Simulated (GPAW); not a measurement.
# NbB2 (P6/mmm) in GPAW: single point with PBE

Aim: the single point of NbB2 with PBE.

Everything below comes from runs of GPAW 26.7.0. Logs are shortened: lines on timing, memory, paths and dates and some standing lists are left out, and cuts for length are marked. The log counts tension as positive stress, the text compression.

**1. Starting point**

It takes space group P6/mmm (No. 191, hexagonal). The conventional cell has a = 3.086 Å, b = 3.086 Å, c = 3.306 Å, α = 90.00°, β = 90.00°, γ = 120.00°. Around Nb (site symmetry 6/mmm) lie 12 B at 2.43 Å. B (site symmetry -6m2) is surrounded by 3 B at 1.78 Å.

**2. Single point, PBE**

run.py

```python
from ase.dft.bandgap import bandgap
from ase.io import read, write
from ase.units import GPa
from gpaw import GPAW, PW

atoms = read('POSCAR')

calc = GPAW(mode=PW(650),
            xc='PBE',
            kpts={'size': (8, 8, 7), 'gamma': True},
            occupations={'name': 'fermi-dirac', 'width': 0.05},
            nbands=21,
            maxiter=120,
            txt='gpaw.txt')
atoms.calc = calc
energy = atoms.get_potential_energy()
forces = atoms.get_forces()
stress = atoms.get_stress()
calc.write('gs.gpw')
write('result.traj', atoms)
print(f'Energy: {energy:.6f} eV')
print('Forces (eV/A):')
print(forces.round(4))
print('Stress (GPa):', (stress / GPa).round(3))
print('Fermi level:', round(calc.get_fermi_level(), 4), 'eV')
print(f'Gap: {bandgap(calc)[0]:.4f} eV, direct: {bandgap(calc, direct=True)[0]:.4f} eV')
```

POSCAR

```
NbB2
1.0
    3.0860000000      0.0000000000      0.0000000000
   -1.5430000000      2.6725543961      0.0000000000
    0.0000000000      0.0000000000      3.3060000000
Nb B
1 2
Direct
    0.0000000000      0.0000000000      0.0000000000
    0.6666666667      0.3333333333      0.5000000000
    0.3333333333      0.6666666667      0.5000000000
```

Potentials or basis: GPAW PAW data sets (gpaw-data 1.2.1), pw.

Run with:

```console
$ OMP_NUM_THREADS=1 python run.py
```

gpaw.txt:

```text
__  _  _
 | _ |_)|_||  |
 |__||  | ||/\| - 26.7.0

Input parameters:
  mode=PW(ecut=650.0),
  kpts=MonkhorstPack(size=(8, 8, 7), gamma=True),
  maxiter=120,
  nbands=21,
  occupations=Occupations(name='fermi-dirac', width=0.05),
  xc=XC(name='PBE')

Diagonalizing LCAO Hamiltonian
Converting LCAO to pw mode

         B  B

       Nb

Atoms  # Å, Bohr magnetons
|   | symbol |         x |        y |        z |    initial magnetic moments |
|---|--------|-----------|----------|----------|-----------------------------|
| 0 |     Nb |  0.000000 | 0.000000 | 0.000000 | ( 0.0000,  0.0000,  0.0000) |
| 1 |      B |  1.543000 | 0.890851 | 1.653000 | ( 0.0000,  0.0000,  0.0000) |
| 2 |      B | -0.000000 | 1.781703 | 1.653000 | ( 0.0000,  0.0000,  0.0000) |

Unit cell  # Å
| periodic |         x |        y |        z |  lengths |     angles |
|----------|-----------|----------|----------|----------|------------|
|      yes |  3.086000 | 0.000000 | 0.000000 | 3.086000 |  90.000000 |
|      yes | -1.543000 | 2.672554 | 0.000000 | 3.086000 |  90.000000 |
|      yes |  0.000000 | 0.000000 | 3.306000 | 3.306000 | 120.000000 |

Number of symmetries: 24
Symmetry operations  # r_c * U_cc + t_c -> r_c
|    | kind |            matrix            |
|----|------|------------------------------|
|  0 |  σ   |  1, 1, 0,  0,-1, 0,  0, 0, 1 |
|  1 |  C2  |  1, 1, 0,  0,-1, 0,  0, 0,-1 |
|  2 |  C6  |  1, 1, 0, -1, 0, 0,  0, 0, 1 |
|  3 |  S6  |  1, 1, 0, -1, 0, 0,  0, 0,-1 |
|  4 |  E   |  1, 0, 0,  0, 1, 0,  0, 0, 1 |
|  5 |  σ   |  1, 0, 0,  0, 1, 0,  0, 0,-1 |
|  6 |  σ   |  1, 0, 0, -1,-1, 0,  0, 0, 1 |
|  7 |  C2  |  1, 0, 0, -1,-1, 0,  0, 0,-1 |
|  8 |  σ   |  0, 1, 0,  1, 0, 0,  0, 0, 1 |
|  9 |  C2  |  0, 1, 0,  1, 0, 0,  0, 0,-1 |
| 10 |  C3  |  0, 1, 0, -1,-1, 0,  0, 0, 1 |
| 11 |  S3  |  0, 1, 0, -1,-1, 0,  0, 0,-1 |
| 12 |  C6  |  0,-1, 0,  1, 1, 0,  0, 0, 1 |
| 13 |  S6  |  0,-1, 0,  1, 1, 0,  0, 0,-1 |
| 14 |  σ   |  0,-1, 0, -1, 0, 0,  0, 0, 1 |
| 15 |  C2  |  0,-1, 0, -1, 0, 0,  0, 0,-1 |
| 16 |  σ   | -1, 0, 0,  1, 1, 0,  0, 0, 1 |
| 17 |  C2  | -1, 0, 0,  1, 1, 0,  0, 0,-1 |
| 18 |  C2  | -1, 0, 0,  0,-1, 0,  0, 0, 1 |
| 19 |  i   | -1, 0, 0,  0,-1, 0,  0, 0,-1 |
| 20 |  C3  | -1,-1, 0,  1, 0, 0,  0, 0, 1 |
| 21 |  S3  | -1,-1, 0,  1, 0, 0,  0, 0,-1 |
| 22 |  σ   | -1,-1, 0,  0, 1, 0,  0, 0, 1 |
| 23 |  C2  | -1,-1, 0,  0, 1, 0,  0, 0,-1 |

BZ-sampling:
  Number of BZ points: 448
  Number of IBZ points: 40

  Monkhorst-Pack size: [8, 8, 7]
  Monkhorst-Pack shift: [0.0625, 0.0625, 0.0]

K-points  # in reciprocal-cell coordinates
|     |                                coordinates |     weight |
|-----|--------------------------------------------|------------|
|   0 | (  0.00000000,   0.00000000,   0.00000000) | 0.00223214 |
|   1 | (  0.00000000,   0.00000000,   0.14285714) | 0.00446429 |
|   2 | (  0.00000000,   0.00000000,   0.28571429) | 0.00446429 |
|   3 | (  0.00000000,   0.00000000,   0.42857143) | 0.00446429 |
|   4 | (  0.12500000,   0.00000000,   0.00000000) | 0.01339286 |
|   5 | (  0.12500000,   0.00000000,   0.14285714) | 0.02678571 |
|   6 | (  0.12500000,   0.00000000,   0.28571429) | 0.02678571 |
|   7 | (  0.12500000,   0.00000000,   0.42857143) | 0.02678571 |
|   8 | (  0.25000000,  -0.12500000,   0.00000000) | 0.01339286 |
|   9 | (  0.25000000,  -0.12500000,   0.14285714) | 0.02678571 |
| ... |                                            |            |
|  39 | (  0.50000000,   0.50000000,   0.42857143) | 0.01339286 |

Plane wave coefficients: 1041
Cutoff: 650.0 eV

Spin-components: 1 (collinear spins)
Bands:           21
Projectors:      16
Spin-degeneracy: 2
Datatype:        complex128

Parallelization:
  kpt:    1
  domain: 1
  band:   1

Density:
  Valence electrons: 19.0
  Components: 1
  Grid points: [20 20 20]
  Charge: 0.0  # |e|

Potential:
  Grid points: [20 20 20]

species:
  Nb:
    name:    Niobium
    Z:       41.0
    valence: 13
    core:    28
    charge:  0.0  # [|e|]
    compensation charges:
      type: gauss
      rc: 0.40  # [Å]
      lmax: 2
    cutoffs:
      filter: 2.35  # [Å]
      core: 1.51  # [Å]
    projectors
    | kind |    occ | energy [eV] | rcut [Å] |
    |------|--------|-------------|----------|
    |   4s |  2.000 |     -58.361 |    1.323 |
    |   5s |  1.000 |      -3.980 |    1.323 |
    |   4p |  6.000 |     -34.526 |    1.323 |
    |   5p |  0.000 |      -1.111 |    1.323 |
    |   4d |  4.000 |      -3.041 |    1.244 |
    |    d |        |      24.171 |    1.244 |

    Using partial waves for Nb as LCAO basis

  B:
    name:    Boron
    Z:       5.0
    valence: 3
    core:    2
    charge:  0.0  # [|e|]
    compensation charges:
      type: gauss
      rc: 0.20  # [Å]
      lmax: 2
    cutoffs:
      filter: 1.14  # [Å]
      core: 1.38  # [Å]
    projectors
    | kind |    occ | energy [eV] | rcut [Å] |
    |------|--------|-------------|----------|
    |   2s |  2.000 |      -9.443 |    0.635 |
    |   2p |  1.000 |      -3.606 |    0.635 |
    |    s |        |      17.768 |    0.635 |
    |    p |        |      23.605 |    0.635 |
    |    d |        |       0.000 |    0.635 |

    Using partial waves for B as LCAO basis

Reference energy: -105245.126924  # eV

eigensolver:
  PPCG
  Converge bands: occupied
  niter=2

density mixing:
  MSR1-Mixer
  Pratt-step length: 0.05
  Maximum mixing coefficient: 0.75
  Old densities: 10
  SVD Regularization: 0.005
  Good broyden scale: 1.0
  Trust region scale: 1.0
  Backstep threshold: 4.0
  History deletion threshold: 6.0
  Fourier metric: weight=20.0, sigma=0.015

occupation numbers:
  Fermi-Dirac:
    width: 0.0500  # eV

poisson solver:
  ecut: 5200.0  # eV

xc functional:
  name: PBE with 2 nearest neighbor stencil

convergence criteria:
- Maximum [total energy] change in last 3 cyles: 0.0005 eV / valence electron
- Maximum integral of absolute [dens]ity change: 0.0001 electrons / valence electron
- Maximum integral of absolute [eigenst]ate change: 4e-08 eV^2 / valence electron
maximum number of iterations: 120

SCF iterations
|iter     | |      energy | eigst |  dens |
|---------|-|-------------|-------|-------|
|iter:   1| |  -29.486963 | +0.21 |       |
|iter:   2| |  -28.492446 | -2.21 | -0.79 |
|iter:   3| |  -25.974803 | -1.07 | -0.86 |
|iter:   4| |  -25.973539 | -3.15 | -1.69 |
|iter:   5| |  -25.977111c| -3.66 | -1.96 |
|iter:   6| |  -25.977217c| -4.88 | -2.70 |
|iter:   7| |  -25.977214c| -6.11 | -3.47 |
|iter:   8| |  -25.977215c| -7.90c| -4.13c|

Converged in 8 steps
Energy contributions relative to reference atoms: (reference = -105245.126924)

Energy contributions:
  Kinetic:          16.317548
  Coulomb:         -18.078258
  Zero:             -0.096296
  External:          0.000000
  Xc:              -24.115388
  Entropy:          -0.009643
  Spinorbit:         0.000000
  ----------------------------
  Free energy:     -25.982036
  Extrapolated:    -25.977215

dipole moment: (-5.636263, -9.762295, -12.076142)  # |e|*Ang

Fermi level: 14.114
Eigenvalues  # (at kpt = [0.000, 0.000, 0.000])
| band index |      eig [eV] | occ [0-2] |
|------------|---------------|-----------|
|          0 |       -41.668 |     2.000 |
|          1 |       -17.888 |     2.000 |
|          2 |       -17.430 |     2.000 |
|          3 |       -17.430 |     2.000 |
|          4 |        -0.261 |     2.000 |
|          5 |         9.762 |     2.000 |
[... 9 lines left out ...]
|         15 |        18.558 |     0.000 |
|         16 |        21.791 |     0.000 |
|        ... |               |           |
|         20 |        41.712 |     0.000 |

No gap
No difference between direct/indirect transitions

Forces  # eV/Ang
|        x |        y |       z |
|----------|----------|---------|
| -0.00000 |  0.00000 | 0.00000 |  # Nb   0
| -0.00000 | -0.00000 | 0.00000 |  # B    1
|  0.00000 | -0.00000 | 0.00000 |  # B    2

Stress tensor  # eV/Ang^3
|         x |         y |         z |
|-----------|-----------|-----------|
| -0.028679 | -0.000000 |  0.000000 |
| -0.000000 | -0.028679 |  0.000000 |
|  0.000000 |  0.000000 | -0.039784 |

# Writing to gs.gpw (mode='')
```

Run time: 8.1 s. Hardware: 1 thread of Intel Xeon 6975P-C (Granite Rapids), shared host; peak memory 0.16 GiB.

What came out:

```yaml
Free_energy: -25.9820 eV
Pressure: 5.2 GPa
Band_gap_on_the_k_mesh: none (metal or under the smearing width)
```

Caveat: the cutoff is short for stress and forces, so pressures can be off by a GPa or more.
